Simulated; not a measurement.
# Sn (Fd-3m): settings compared

One crystal, Sn, is run at these levels: LDA, PBE; tasks: band structure, single point, equation of state.

Everything below comes from runs of the program. Logs are shortened: lines on timing, memory, paths and dates and some standing lists are left out, and cuts for length are marked.

**1. The structure**

The structure is cubic, space group Fd-3m (No. 227). The conventional cell has a = 6.467 Å, b = 6.467 Å, c = 6.467 Å, α = 90.00°, β = 90.00°, γ = 90.00°. Around Sn (site symmetry -43m) lie 4 Sn at 2.80 Å.

This isn't the form of Sn at room conditions, which is tetragonal (white tin).

**2. Band structure, LDA**

Input file input.yaml:

```yaml
crystal:
  lattice:
    - [0.0, 3.2333428, 3.2333428]
    - [3.2333428, 0.0, 3.2333428]
    - [3.2333428, 3.2333428, 0.0]
  atoms:
    - { symbol: Sn, position: [0.75, 0.75, 0.75] }
    - { symbol: Sn, position: [0.5, 0.5, 0.5] }
hamiltonian:
  xc: lda
  pseudopotentials: { kind: paw }
kpoints:
  mp_grid: { grid: [7, 7, 7] }
  band_path:
    path:
      - [[0.0, 0.0, 0.0], [0.5, 0.0, 0.5], [0.5, 0.25, 0.75], [0.375, 0.375, 0.75], [0.0, 0.0, 0.0], [0.5, 0.5, 0.5], [0.625, 0.25, 0.625], [0.5, 0.25, 0.75], [0.5, 0.5, 0.5], [0.375, 0.375, 0.75]]
      - [[0.625, 0.25, 0.625], [0.5, 0.0, 0.5]]
    npoints: 14
scf:
  occupations: { method: fermi_dirac, width: 0.05 }
  n_extra_bands: 6
output:
  forces: true
  stress: true
  eigenvalues: true
  fatbands: true
  write_density: true
  write_potential: true
  elf: true
  volumetric_format: npy
```

Potentials or basis: built-in PAW.

Run with:

```sh
dft run input.yaml --threads 2 --pin off --max-ram 5120MiB --backend cpu --events-out ev --progress --plain --runs-dir out
```

Standard output:

```text
Warning: RAYON_NUM_THREADS=2 ignored (pool sized by the plan → 2); use --threads N
scf.n_extra_bands = 6 over 14 filled bands (N_el = 28.0): the run solves 20 bands
Engine: dft, x86_64-unknown-linux-gnu
Pseudopotentials: kind: paw
Pseudopotential: Sn, paw, valence charge 14, recommended cutoff 420 eV (normal), Sn.paw
Functional definition: SPW92
  exchange = slater_x
  correlation = pw_c
Crystal: 2 atoms, lattice volume = 67.606 Å³
Basis set: ecut = 420 eV, 1363 PW (Γ)
Bands: 20, of which v1, the nominal top of the filled ones, is band 14 counted from 1 (13 counted from 0)
Symmetry: 48 space group operations
Space group: Fd-3m (ITA 227), of the structure as read, at distance tolerance 4.1e-5 Å
k-points: 20 of 343
Non-local potential: Sn, projectors of the file, l = 0: 2, l = 1: 2, l = 2: 2, l = 3: 2
PAW form: soft (Blöchl's): semilocal exchange-correlation on the pseudo side does not see the compensation charge
PAW frozen core: Sn, regenerated for the run's functional, and the local potential with it (the file was generated under x = pbe(κ = 0.804, μ = 0.2195149727645171), c = pbe(β = 0.06672455060314922))
PAW one-centre angular grid: Sn, 590 points (default); XC on 64 Gauss nodes
Initial density: superposition of atomic densities (neutral atoms: chi_scale 0, normalization atom), corrected by the library's trained network
Initial wavefunctions: pseudopotential atomic-orbital guess
Functional: x = slater, c = lda
SCF iter   1: F=—  HF=-11759.017011 eV  |F-HF|=—  |Δ(HF+E_count)|=         —  Δρ=6.06e-3  dr2=1.07e-2  ethr=1.77e-3  ⟨swp⟩=6.2  Hψ=2256  notcnv=0
preconditioner: auto → none  [insulator: Δε(μ)=0.206 eV  Ē_g=21.418 eV  σ=0.050 eV  W_gap=0.65  n_scr=14 (ndim 8)  ℏωp=23.9 eV  f_vac=0.091  D(μ)=0.28/eV (n_scr^D=0)  ε∞_Penn≈2.2]
SCF iter   2: F=—  HF=-11759.012454 eV  |F-HF|=—  |Δ(HF+E_count)|=   4.56e-3  Δρ=1.90e-3  dr2=9.84e-4  ethr=3.81e-5  ⟨swp⟩=2.1  Hψ=922  notcnv=0  defer=26
SCF iter   3: F=—  HF=-11759.012453 eV  |F-HF|=—  |Δ(HF+E_count)|=   1.26e-6  Δρ=5.29e-4  dr2=8.19e-5  ethr=3.52e-6  ⟨swp⟩=1.0  Hψ=374  notcnv=0  defer=26
SCF iter   4: F=—  HF=-11759.012464 eV  |F-HF|=—  |Δ(HF+E_count)|=   1.12e-5  Δρ=2.17e-5  dr2=3.62e-7  ethr=2.93e-7  ⟨swp⟩=1.0  Hψ=374  notcnv=0  defer=26
iter 5 did not close the SCF: its close was put off for the readings that it lacked (scf_convergence_deferred on its scf_iter line)
SCF iter   5: F=-11759.012464 eV  HF=-11759.012464 eV  |F-HF|=4.91e-11  |Δ(HF+E_count)|=   1.24e-7  Δρ=2.22e-6  dr2=2.92e-9  ethr=1.29e-9  ⟨swp⟩=2.2  Hψ=457  notcnv=0  defer=26
SCF iter   6: F=-11759.012464 eV  HF=-11759.012464 eV  |F-HF|=3.09e-11  |Δ(HF+E_count)|=  3.60e-10  Δρ=2.39e-7  dr2=3.78e-11  ethr=1.04e-11  ⟨swp⟩=9.3  Hψ=2617  notcnv=0
SCF 1 converged in 6 iterations: F = -11759.012464 eV  dr2 = 3.78e-11
NSCF: frozen V_eff on 142 k-points
SCF converged after 6 iterations
Free energy (F): -11759.012464 eV
Harris-Foulkes:  -11759.012464 eV  (|F-HF|=3.09e-11)
Internal energy: -11759.009974 eV  (E = F + TS)
E sigma→0 (E₀):  -11759.011219 eV
Entropy (-TS):   -0.002490 eV (-1.245 meV/atom)
Fermi energy:    7.527705 eV
--- Per-component energies (eV) ---
  E_band       = -252.573019
  E_kinetic    = 377.509866
  E_local      = -2299.068769  (includes V_loc(G=0)·N_el)
  E_nonlocal   = -55.281317
  E_hartree    = 1317.980333
  E_xc         = -757.291148
  E_vxc        = -196.498211  (∫ρ·V_xc dr)
  E_paw        = -7992.686058  (= ΣΔE_a)
  E_vpaw       = -715.194921  (= ΣTr[D̂ρ^β])
  E_aug_tail   = -0.000001  (compensation charges beyond the density's cutoff)
  E_ewald      = -2351.022677
  E_core_change = 0.849796  (= ΣΔE_core)
  E_smearing   = -0.002490  (= −TS)
  E_closure    = 0.000000  (closes the sum)
  Σ components = -11759.012464   (vs F -11759.012464, Δ=0.00e0)
--- Forces (eV/Å), atoms counted from 1 ---
  atom   1  Sn     0.00000000     0.00000000     0.00000000
  atom   2  Sn    -0.00000000    -0.00000000     0.00000000
  max |Σ_I F_I| component: 2.54e-17 eV/Å
--- Stress (GPa, compression-positive) ---
        0.165286      -0.000000       0.000000
       -0.000000       0.165286      -0.000000
       -0.000000      -0.000000       0.165286
  P = ⅓ Tr σ = 0.1653 GPa (1.653 kbar)
--- Band table (eV; the first three rows and the last of 20) ---
  k-point 0: bands = ["-13.9898", "-13.9898", "-13.9898", "-13.9268", "-13.9268", "-13.6060", "-13.6060", "-13.6060", "-13.5952", "-13.5952", "-3.1023", "6.8559", "7.7234", "7.7234", "7.7234", "9.7874", "9.7874", "9.7874", "12.4921", "15.7049"]
  k-point 1: bands = ["-14.0033", "-14.0033", "-13.9848", "-13.9074", "-13.9074", "-13.6319", "-13.6319", "-13.6124", "-13.5729", "-13.5729", "-2.9037", "5.1130", "7.3663", "7.3663", "8.1525", "10.2426", "10.2426", "10.6562", "13.4476", "14.6729"]
  k-point 2: bands = ["-14.0194", "-14.0194", "-13.9732", "-13.8796", "-13.8796", "-13.6557", "-13.6557", "-13.6273", "-13.5555", "-13.5555", "-2.3395", "3.0316", "6.8444", "6.8444", "7.8145", "10.7823", "10.7823", "12.6052", "13.7188", "14.6857"]
  k-point 19: bands = ["-14.0655", "-14.0524", "-13.8784", "-13.8077", "-13.7878", "-13.7543", "-13.7482", "-13.6934", "-13.5169", "-13.5041", "-0.3750", "0.5258", "4.2534", "5.0784", "9.7994", "11.5262", "12.1422", "12.1681", "15.3578", "16.3847"]
```

bands.tsv:

```text
# k_distance	band_0	band_1	band_2	band_3	band_4	band_5	band_6	band_7	band_8	band_9	band_10	band_11	band_12	band_13	band_14	band_15	band_16	band_17	band_18	band_19
# fermi_ev = 7.527705
[... 158 lines left out ...]
6.187970	-21.571633	-21.570571	-21.430516	-21.428071	-21.287067	-21.286474	-21.203439	-21.201102	-21.053699	-21.052676	-7.516693	-7.499641	-2.430841	-2.378082	0.862053	0.934040	7.720948	7.764012	9.200992	9.461595
6.212507	-21.570823	-21.570552	-21.430563	-21.429947	-21.286791	-21.286643	-21.201666	-21.201075	-21.053714	-21.053455	-7.511368	-7.507114	-2.397248	-2.383805	0.857371	0.875611	7.795842	7.807739	9.317495	9.387846
6.237045	-21.570545	-21.570545	-21.430578	-21.430578	-21.286698	-21.286698	-21.201067	-21.201067	-21.053719	-21.053719	-7.509603	-7.509603	-2.385714	-2.385714	0.855808	0.855808	7.822597	7.822597	9.361514	9.361514
```

It took 7.9 s on 2 threads of Intel Xeon Platinum 8259CL at 2.50GHz (Skylake/Cascade Lake), shared host; peak memory 0.41 GiB.

What came out:

| Quantity | Value |
| --- | --- |
| Free energy | -11759.0125 eV |
| Pressure | 0.2 GPa |
| Band gap on the k mesh | none (metal or under the smearing width) |

Levels at the corners of the path, in eV from the Fermi level:
| point | band 12 | band 13 | band 14 | band 15 | band 16 | band 17 |
| --- | --- | --- | --- | --- | --- | --- |
| Γ | -0.67 | 0.20 | 0.20 | 0.20 | 2.26 | 2.26 |
| X | -7.51 | -2.39 | -2.39 | 0.86 | 0.86 | 7.82 |
| W | -7.45 | -2.98 | -2.98 | 3.50 | 3.50 | 4.11 |
| K | -7.02 | -3.32 | -2.02 | 1.14 | 3.44 | 5.83 |
| Γ | -0.67 | 0.20 | 0.20 | 0.20 | 2.26 | 2.26 |
| L | -6.28 | -1.02 | -1.02 | 0.00 | 3.34 | 3.34 |
| U | -7.02 | -3.32 | -2.02 | 1.14 | 3.44 | 5.83 |
| W | -7.45 | -2.98 | -2.98 | 3.50 | 3.50 | 4.11 |
| L | -6.28 | -1.02 | -1.02 | 0.00 | 3.34 | 3.34 |
| K | -7.02 | -3.32 | -2.02 | 1.14 | 3.44 | 5.83 |
| U | -7.02 | -3.32 | -2.02 | 1.14 | 3.44 | 5.83 |
| X | -7.51 | -2.39 | -2.39 | 0.86 | 0.86 | 7.82 |

Caveat: spin-orbit coupling is left out, which moves the levels of the heavy elements; the PAW data sets come from PBE, with cores solved anew for the run's functional, which leaves a small shift of forces and pressure.

**3. Single point, PBE, 31.77 Å³/atom (volume scaled by 0.94)**

Input file input.yaml:

```yaml
crystal:
  lattice:
    - [0.0, 3.1673376916, 3.1673376916]
    - [3.1673376916, 0.0, 3.1673376916]
    - [3.1673376916, 3.1673376916, 0.0]
  atoms:
    - { symbol: Sn, position: [0.75, 0.75, 0.75] }
    - { symbol: Sn, position: [0.5, 0.5, 0.5] }
hamiltonian:
  xc: pbe
  pseudopotentials: { kind: paw }
kpoints:
  mp_grid: { grid: [7, 7, 7] }
scf:
  occupations: { method: fermi_dirac, width: 0.05 }
output:
  forces: true
  stress: true
  eigenvalues: true
  write_density: true
  write_potential: true
  elf: true
  volumetric_format: npy
```

Potentials or basis: built-in PAW.

Run with:

```sh
dft run input.yaml --threads 2 --pin off --max-ram 5120MiB --backend cpu --events-out ev --progress --plain --runs-dir out
```

Standard output:

```text
Warning: RAYON_NUM_THREADS=2 ignored (pool sized by the plan → 2); use --threads N
[... 3 set-up lines as earlier in the session ...]
Functional definition: PBE
  parameter kappa = 0.804
  parameter beta = 0.06672455060314922
  exchange = pbe_x(kappa = kappa, mu = beta*pi^2/3)
  correlation = pbe_c(beta = beta)
Crystal: 2 atoms, lattice volume = 63.550 Å³
Basis set: ecut = 420 eV, 1243 PW (Γ), exchange–correlation on 60×60×60 points (8 copies of the dense FFT grid, shifted against one another)
Bands: 18, of which v1, the nominal top of the filled ones, is band 14 counted from 1 (13 counted from 0)
[... 1 set-up line as earlier in the session ...]
Space group: Fd-3m (ITA 227), of the structure as read, at distance tolerance 4.0e-5 Å
k-points: 20 of 343
[... 5 set-up lines as earlier in the session ...]
Functional: x = pbe(κ = 0.804, μ = 0.2195149727645171), c = pbe(β = 0.06672455060314922)
SCF iter   1: F=—  HF=-12048.201581 eV  |F-HF|=—  |Δ(HF+E_count)|=         —  Δρ=6.70e-4  dr2=1.79e-4  ethr=1.77e-3  ⟨swp⟩=6.0  Hψ=1936  notcnv=0
preconditioner: auto → none  [insulator: Δε(μ)=0.202 eV  Ē_g=20.444 eV  σ=0.050 eV  W_gap=0.56  n_scr=14 (ndim 8)  ℏωp=24.6 eV  f_vac=0.074  D(μ)=0.17/eV (n_scr^D=0)  ε∞_Penn≈2.5]
SCF iter   2: F=—  HF=-12048.200542 eV  |F-HF|=—  |Δ(HF+E_count)|=   1.04e-3  Δρ=4.59e-4  dr2=9.31e-5  ethr=6.38e-7  ⟨swp⟩=2.0  Hψ=809  notcnv=0
SCF iter   3: F=—  HF=-12048.200540 eV  |F-HF|=—  |Δ(HF+E_count)|=   1.93e-6  Δρ=2.55e-4  dr2=2.44e-5  ethr=3.32e-7  ⟨swp⟩=2.5  Hψ=651  notcnv=0
SCF iter   4: F=—  HF=-12048.200584 eV  |F-HF|=—  |Δ(HF+E_count)|=   4.41e-5  Δρ=1.08e-4  dr2=3.90e-6  ethr=8.71e-8  ⟨swp⟩=2.0  Hψ=643  notcnv=0
SCF iter   5: F=—  HF=-12048.200609 eV  |F-HF|=—  |Δ(HF+E_count)|=   2.45e-5  Δρ=1.01e-4  dr2=4.66e-6  ethr=1.39e-8  ⟨swp⟩=3.0  Hψ=670  notcnv=0
SCF iter   6: F=—  HF=-12048.200606 eV  |F-HF|=—  |Δ(HF+E_count)|=   2.41e-6  Δρ=2.95e-5  dr2=4.03e-7  ethr=1.39e-8  ⟨swp⟩=2.1  Hψ=608  notcnv=0
SCF iter   7: F=-12048.200606 eV  HF=-12048.200606 eV  |F-HF|=2.98e-10  |Δ(HF+E_count)|=   2.21e-7  Δρ=1.09e-6  dr2=4.05e-10  ethr=3.57e-10  ⟨swp⟩=7.2  Hψ=2353  notcnv=0
SCF 1 converged in 7 iterations: F = -12048.200606 eV  dr2 = 4.05e-10
SCF converged after 7 iterations
Free energy (F): -12048.200606 eV
Harris-Foulkes:  -12048.200606 eV  (|F-HF|=2.98e-10)
Internal energy: -12048.199185 eV  (E = F + TS)
E sigma→0 (E₀):  -12048.199896 eV
Entropy (-TS):   -0.001421 eV (-0.711 meV/atom)
Fermi energy:    8.864098 eV
--- Per-component energies (eV) ---
  E_band       = -225.242341
  E_kinetic    = 377.226121
  E_local      = -2210.958948  (includes V_loc(G=0)·N_el)
  E_nonlocal   = -63.560852
  E_hartree    = 1290.787778
  E_xc         = -765.000377
  E_vxc        = -192.381024  (∫ρ·V_xc dr)
  E_paw        = -8276.676556  (= ΣΔE_a)
  E_vpaw       = -717.142260  (= ΣTr[D̂ρ^β])
  E_aug_tail   = -0.000001  (compensation charges beyond the density's cutoff)
  E_ewald      = -2400.016350
  E_smearing   = -0.001421  (= −TS)
  E_closure    = 0.000000  (closes the sum)
  Σ components = -12048.200606   (vs F -12048.200606, Δ=0.00e0)
--- Forces (eV/Å), atoms counted from 1 ---
  atom   1  Sn    -0.00000000     0.00000000     0.00000000
  atom   2  Sn    -0.00000000     0.00000000     0.00000000
  max |Σ_I F_I| component: 5.55e-17 eV/Å
--- Stress (GPa, compression-positive) ---
        7.623119       0.000000      -0.000000
        0.000000       7.623119      -0.000000
       -0.000000       0.000000       7.623119
  P = ⅓ Tr σ = 7.6231 GPa (76.231 kbar)
--- Band table (eV; the first three rows and the last of 20) ---
  k-point 0: bands = ["-13.0555", "-13.0555", "-13.0555", "-12.9853", "-12.9853", "-12.6107", "-12.6107", "-12.6107", "-12.5922", "-12.5922", "-2.3192", "8.6779", "8.8824", "8.8824", "8.8824", "10.9574", "10.9574", "10.9574"]
  k-point 1: bands = ["-13.0717", "-13.0717", "-13.0499", "-12.9620", "-12.9620", "-12.6384", "-12.6384", "-12.6182", "-12.5687", "-12.5687", "-2.1070", "6.4292", "8.4887", "8.4887", "9.5952", "11.4515", "11.4515", "12.0390"]
  k-point 2: bands = ["-13.0903", "-13.0903", "-13.0369", "-12.9294", "-12.9294", "-12.6653", "-12.6653", "-12.6354", "-12.5491", "-12.5491", "-1.5009", "4.1513", "7.9247", "7.9247", "9.2268", "12.0027", "12.0027", "14.1398"]
  k-point 19: bands = ["-13.1441", "-13.1285", "-12.9285", "-12.8456", "-12.8212", "-12.7811", "-12.7743", "-12.7096", "-12.5038", "-12.4887", "0.6179", "1.5671", "5.1246", "6.0131", "11.0638", "12.9240", "13.4422", "13.4916"]
```

v_z.tsv:

```text
# z_ang	v_es[eV]	v_tot[eV]
# format = dft-planar-average/11
# xc	pbe
# density_cutoff_ev	1680
# datasets	Sn=:simpson_from_first_knot:soft
# lattice	0.000000000	3.167337692	3.167337692
# lattice	3.167337692	0.000000000	3.167337692
# lattice	3.167337692	3.167337692	0.000000000
# sites	2
# site	50	4.751006537	4.751006537	4.751006537
# site	50	3.167337692	3.167337692	3.167337692
0.000000	9.008551e0	2.113975e0
0.149310	9.843797e0	3.250976e0
0.298619	1.039925e1	3.997735e0
0.447929	1.067469e1	4.382591e0
0.597239	1.072780e1	4.458213e0
0.746549	1.056716e1	4.230681e0
[... 22 lines left out ...]
4.180672	7.324359e0	-6.781081e-1
4.329982	8.082334e0	7.201827e-1
```

Run time: 5.3 s. Hardware: 2 threads of Intel Xeon Platinum 8259CL at 2.50GHz (Skylake/Cascade Lake), shared host; peak memory 0.38 GiB.

Results:

| Property | Result |
| --- | --- |
| Free energy | -12048.2006 eV |
| Pressure | 7.6 GPa |
| Band gap on the k mesh | none (metal or under the smearing width) |

**4. Single point, PBE, 32.45 Å³/atom (volume scaled by 0.96)**

Changes to input.yaml since step 3:

```diff
@@ -2,5 +2,5 @@
   lattice:
-    - [0.0, 3.1673376916, 3.1673376916]
-    - [3.1673376916, 0.0, 3.1673376916]
-    - [3.1673376916, 3.1673376916, 0.0]
+    - [0.0, 3.1896436215, 3.1896436215]
+    - [3.1896436215, 0.0, 3.1896436215]
+    - [3.1896436215, 3.1896436215, 0.0]
   atoms:
```

Run with:

```sh
dft run input.yaml --threads 2 --pin off --max-ram 5120MiB --backend cpu --events-out ev --progress --plain --runs-dir out
```

Run time: 5.3 s. Hardware: 2 threads of Intel Xeon Platinum 8259CL at 2.50GHz (Skylake/Cascade Lake), shared host; peak memory 0.38 GiB.

It converged, with:

```
Free energy            : -12048.2589 eV
Pressure               : 6.2 GPa
Band gap on the k mesh : none (metal or under the smearing width)
```

**5. Single point, PBE, 33.13 Å³/atom (volume scaled by 0.98)**

Changes to input.yaml since step 4:

```diff
@@ -2,5 +2,5 @@
   lattice:
-    - [0.0, 3.1896436215, 3.1896436215]
-    - [3.1896436215, 0.0, 3.1896436215]
-    - [3.1896436215, 3.1896436215, 0.0]
+    - [0.0, 3.2116418589, 3.2116418589]
+    - [3.2116418589, 0.0, 3.2116418589]
+    - [3.2116418589, 3.2116418589, 0.0]
   atoms:
```

Run with:

```sh
dft run input.yaml --threads 2 --pin off --max-ram 5120MiB --backend cpu --events-out ev --progress --plain --runs-dir out
```

Run time: 1.3 s. Hardware: 2 threads of Intel Xeon Platinum 8259CL at 2.50GHz (Skylake/Cascade Lake), shared host; peak memory 0.38 GiB.

The run converged. Its results:

| Quantity | Value |
| --- | --- |
| Free energy | -12048.3060 eV |
| Pressure | 5.0 GPa |
| Band gap on the k mesh | none (metal or under the smearing width) |

**6. Single point, PBE, 33.80 Å³/atom**

Changes to input.yaml since step 5:

```diff
@@ -2,5 +2,5 @@
   lattice:
-    - [0.0, 3.2116418589, 3.2116418589]
-    - [3.2116418589, 0.0, 3.2116418589]
-    - [3.2116418589, 3.2116418589, 0.0]
+    - [0.0, 3.2333428, 3.2333428]
+    - [3.2333428, 0.0, 3.2333428]
+    - [3.2333428, 3.2333428, 0.0]
   atoms:
```

Potentials or basis: built-in PAW.

Run with:

```sh
dft run input.yaml --threads 2 --pin off --max-ram 5120MiB --backend cpu --events-out ev --progress --plain --runs-dir out
```

Wall time 5 s (2 threads of Intel Xeon Platinum 8259CL at 2.50GHz (Skylake/Cascade Lake), shared host); peak memory 0.39 GiB.

The run converged. Its results:

```yaml
Free_energy: -12048.3429 eV
Pressure: 3.8 GPa
Band_gap_on_the_k_mesh: none (metal or under the smearing width)
```

**7. Single point, PBE, 34.48 Å³/atom (volume scaled by 1.02)**

Input file input.yaml:

```yaml
crystal:
  lattice:
    - [0.0, 3.2547562903, 3.2547562903]
    - [3.2547562903, 0.0, 3.2547562903]
    - [3.2547562903, 3.2547562903, 0.0]
  atoms:
    - { symbol: Sn, position: [0.75, 0.75, 0.75] }
    - { symbol: Sn, position: [0.5, 0.5, 0.5] }
hamiltonian:
  xc: pbe
  pseudopotentials: { kind: paw }
kpoints:
  mp_grid: { grid: [7, 7, 7] }
scf:
  occupations: { method: fermi_dirac, width: 0.05 }
output:
  forces: true
  stress: true
  eigenvalues: true
```

Run with:

```sh
dft run input.yaml --threads 2 --pin off --max-ram 5120MiB --backend cpu --events-out ev --progress --plain --runs-dir out
```

Run time: 0.85 s. Hardware: 2 threads of Intel Xeon Platinum 8259CL at 2.50GHz (Skylake/Cascade Lake), shared host; peak memory 0.37 GiB.

The run converged. Its results:

```
Free energy            : -12048.3708 eV
Pressure               : 2.8 GPa
Band gap on the k mesh : none (metal or under the smearing width)
```

**8. Single point, PBE, 35.16 Å³/atom (volume scaled by 1.04)**

Changes to input.yaml since step 7:

```diff
@@ -2,5 +2,5 @@
   lattice:
-    - [0.0, 3.2547562903, 3.2547562903]
-    - [3.2547562903, 0.0, 3.2547562903]
-    - [3.2547562903, 3.2547562903, 0.0]
+    - [0.0, 3.2758916636, 3.2758916636]
+    - [3.2758916636, 0.0, 3.2758916636]
+    - [3.2758916636, 3.2758916636, 0.0]
   atoms:
```

Run with:

```sh
dft run input.yaml --threads 2 --pin off --max-ram 5120MiB --backend cpu --events-out ev --progress --plain --runs-dir out
```

Wall time 0.86 s (2 threads of Intel Xeon Platinum 8259CL at 2.50GHz (Skylake/Cascade Lake), shared host); peak memory 0.38 GiB.

It converged, with:

| Item | Value |
| --- | --- |
| Free energy | -12048.3906 eV |
| Pressure | 1.9 GPa |
| Band gap on the k mesh | none (metal or under the smearing width) |

**9. Single point, PBE, 35.83 Å³/atom (volume scaled by 1.06)**

Changes to input.yaml since step 8:

```diff
@@ -2,5 +2,5 @@
   lattice:
-    - [0.0, 3.2758916636, 3.2758916636]
-    - [3.2758916636, 0.0, 3.2758916636]
-    - [3.2758916636, 3.2758916636, 0.0]
+    - [0.0, 3.2967577782, 3.2967577782]
+    - [3.2967577782, 0.0, 3.2967577782]
+    - [3.2967577782, 3.2967577782, 0.0]
   atoms:
```

Potentials or basis: built-in PAW.

Run with:

```sh
dft run input.yaml --threads 2 --pin off --max-ram 5120MiB --backend cpu --events-out ev --progress --plain --runs-dir out
```

It took 0.88 s on 2 threads of Intel Xeon Platinum 8259CL at 2.50GHz (Skylake/Cascade Lake), shared host; peak memory 0.39 GiB.

It converged, with:

```
Free energy            : -12048.4032 eV
Pressure               : 1.1 GPa
Band gap on the k mesh : none (metal or under the smearing width)
```

**10. Equation of state, PBE**

This step only gathers the single runs of the series.

Results:

- Equilibrium volume: 36.86 Å³/atom (rough: see the caveat)
- Bulk modulus: 36 GPa (rough)

Energy against volume, from the lowest point:
| volume (Å³/atom) | energy (meV/atom) |
| --- | --- |
| 31.775 | 101.29 |
| 32.451 | 72.14 |
| 33.127 | 48.62 |
| 33.803 | 30.13 |
| 34.479 | 16.17 |
| 35.155 | 6.28 |
| 35.831 | 0.00 |

Caveat: the minimum lies near or beyond the end of the volumes run.
